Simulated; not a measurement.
# SiO2: properties at the relaxed cell

The task here is to estimate one member of a computed series from the others.

Computed with an electronic-structure code (DFT r2SCAN, scalar-relativistic, plane waves, PAW, unless a step's input says otherwise).

### The system as given

The structure is trigonal, space group P3_121 (No. 152). Conventional cell: a = 4.921 Å, b = 4.921 Å, c = 5.416 Å, α = 90.00°, β = 90.00°, γ = 120.00°. Around Si (site symmetry 2) lie 4 O at 1.61 to 1.62 Å. O (site symmetry 1) is surrounded by 2 Si at 1.61 to 1.62 Å.

Coordinates:

```xyz
9
Lattice="4.9209 0.0000 0.0000 -2.4605 4.2616 0.0000 0.0000 0.0000 5.4164" Properties=species:S:1:pos:R:3 pbc="T T T"
Si    1.3065    2.2630    0.0000
Si   -1.1539    1.9987    3.6109
Si    2.3079    0.0000    1.8055
O     0.3071    1.7610    4.2497
O     0.7818    3.6470    0.6388
O    -1.0889    3.1152    2.4443
O     1.3716    1.1464    1.1666
O     3.2423    0.6146    2.9721
O     2.7675    2.5006    4.7776
```

It goes back to an entry of the Materials Project, which need not be the stable form.

It is the result of an earlier relaxation at this level (volume 12.62 Å³/atom; gap on the mesh: 6.60 eV).

The first run:

The input, input.yaml:

```yaml
crystal:
  lattice:
    - [4.8712155388, 0.0, 0.0]
    - [-2.4356077694, 4.2185964039, 0.0]
    - [0.0, 0.0, 5.3616588098]
  atoms:
    - { symbol: Si, position: [0.5310125344, 0.5310125344, 0.0] }
    - { symbol: Si, position: [0.0, 0.4689874656, 0.6666666667] }
    - { symbol: Si, position: [0.4689874656, 0.0, 0.3333333333] }
    - { symbol: O, position: [0.2690126862, 0.4132292134, 0.7846075579] }
    - { symbol: O, position: [0.5867707866, 0.8557834728, 0.1179408912] }
    - { symbol: O, position: [0.1442165272, 0.7309873138, 0.4512742245] }
    - { symbol: O, position: [0.4132292134, 0.2690126862, 0.2153924421] }
    - { symbol: O, position: [0.7309873138, 0.1442165272, 0.5487257755] }
    - { symbol: O, position: [0.8557834728, 0.5867707866, 0.8820591088] }
basis:
  ecutwfc: 500
kpoints:
  mp_grid: { grid: [6, 6, 4] }
hamiltonian:
  xc: r2scan
scf:
  occupations: { method: gaussian, width: 0.02 }
output:
  forces: true
  stress: true
  eigenvalues: true
relax:
  adjacent_minimum: "off"
  f_tol: 0.01
  max_steps: 30
  cell: { stress_tol: 0.1, fix: [volume] }
```

Launch:

```console
$ dft run input.yaml --threads 2 --pin off --max-ram 5120MiB --backend cpu --events-out ev --progress --plain --runs-dir out
```

Steps of the session up to this table: The cell scaled to 0.97 of its volume; Volume × 1.03; The cell scaled to 0.94 of its volume; Volume × 1.06; Volume × 0.91; Volume × 1.10; The cell scaled to 0.88 of its volume.

One of the session's tables, all rows but one given; the rest of the session is left out.

It belongs to the step «Equation of state». 

| volume (Å³/atom) | energy above the lowest point (meV/atom) | pressure (GPa) | gap on the mesh (eV) |
| --- | --- | --- | --- |
| 11.106 | 28.5 | 6.92 | 7.09 |
| 11.485 | ? | ? | ? |
| 11.864 | 6.1 | 2.80 | 6.83 |
| 12.242 | 1.4 | 1.26 | 6.71 |
| 12.621 | 0.0 | 0.00 | 6.60 |
| 13.000 | 1.3 | -1.03 | 6.50 |
| 13.378 | 4.7 | -1.89 | 6.39 |
| 13.883 | 12.1 | -2.91 | 6.23 |

Q: Estimate the row for volume (Å³/atom) = 11.485 from the others.

Worked estimate for «energy above the lowest point (meV/atom)». A straight line through the neighbours (11.106, 28.5) and (11.864, 6.1) gives 28.5 + (6.1 − 28.5) × (11.485 − 11.106) / (11.864 − 11.106) = 17.3; a parabola fitted to 3 rows on both sides gives 15.1.

**Answer.** energy above the lowest point (meV/atom): 14.9; pressure (GPa): 4.67; gap on the mesh (eV): 6.95. In «energy above the lowest point (meV/atom)» the line misses by +2.4 and the parabola by +0.2.

Wall time of the runs with 9 atoms in the input, where recorded: r2SCAN cell relaxation, 45 s; r2SCAN fixed-volume relaxation (7 runs), 64 s to 1.7 min each. They ran on 2 threads of Arm Neoverse V1. This isn't a like-for-like benchmark. The hosts were shared, so the times are rough. The program was a development build.
